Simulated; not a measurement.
**YS on a mismatched substrate**

Level of theory: DFT PBEsol, scalar-relativistic, plane waves, PAW. (420 eV cutoff, 14×14×10 k-mesh, Gaussian smearing of 0.10 eV, no spin polarisation)

Starting point, cell and atoms relaxed:

```xyz
4
Lattice="2.7302 2.7302 0.0000 -2.7302 2.7302 0.0000 0.0000 0.0000 5.4604" Properties=species:S:1:pos:R:3 pbc="T T T"
Y     0.0000    2.7302    0.0000
Y     0.0000    0.0000    2.7302
S     0.0000    0.0000    0.0000
S     0.0000    2.7302    2.7302
```

The a-b plane is strained alike in both directions, as on a substrate, while c and the atoms relax within the symmetry that the strain leaves. Stress is positive in compression; energies are free energies at the smearing used, per atom. In a metal the modulus and the response of c depend on the k mesh and the smearing, and in simple metals such as Al they can be off by tens of per cent.

```csv
strain (%),c (Å),σ in plane (GPa),ΔE (meV/atom)
-4.5,5.5113,16.82,85.04
-3.0,5.4943,10.12,35.67
-1.5,5.4753,4.60,8.49
+0.0,5.4604,0.03,0.00
+1.5,5.4381,-3.72,7.24
+3.0,5.4235,-6.84,27.91
+4.5,5.4098,-9.38,59.91
```

Question: Get the biaxial modulus twice, from the stresses and from the energies of the innermost pair.

Answer: From stress: M = −Δσ/Δε = (4.60 − (-3.72)) / 0.030 = 277 GPa. Two in-plane directions each store σε/2, so the energy density is Mε²: M = (mean ΔE)/(V ε²) = 7.86 meV / (20.350 Å³ × 0.015²) × 0.16022 GPa Å³/meV = 275 GPa. The two agree.

Question: How well does Mε², with M from the stresses, predict the outermost points?

Answer: 71.3 meV predicted against 85.0 computed at -4.5 %; 71.3 meV predicted against 59.9 computed at +4.5 %. Compression costs more than stretching, the usual sign of bonds that stiffen as they shorten.

Question: How does c respond, and up to what thickness can a film with 1 % or 2 % misfit stay coherent on a thick substrate?

Answer: c answers with ε_c = −0.23 ε. In an isotropic solid that ratio is 2ν/(1 − ν), so ν = r/(2 + r) = 0.10. A film of thickness h stores Mε²h per area, 27.7 mJ/m² per nm at 1 %. The Matthews–Blakeslee balance for pure edge misfit dislocations, h = b/(8πf(1 + ν)) × (ln(h/b) + 1), with b taken as the in-plane vector a = 3.86 Å, solved by iteration, gives 5.0 nm at f = 1 % and 1.8 nm at 2 %. This is an isotropic estimate in which the moduli cancel; the real Burgers vector, glide system, anisotropy and slow kinetics can shift it by a factor of a few, mostly upward.

Cost: 7 runs of about 13 core-minutes in all, on Arm Neoverse V1 (shared hosts).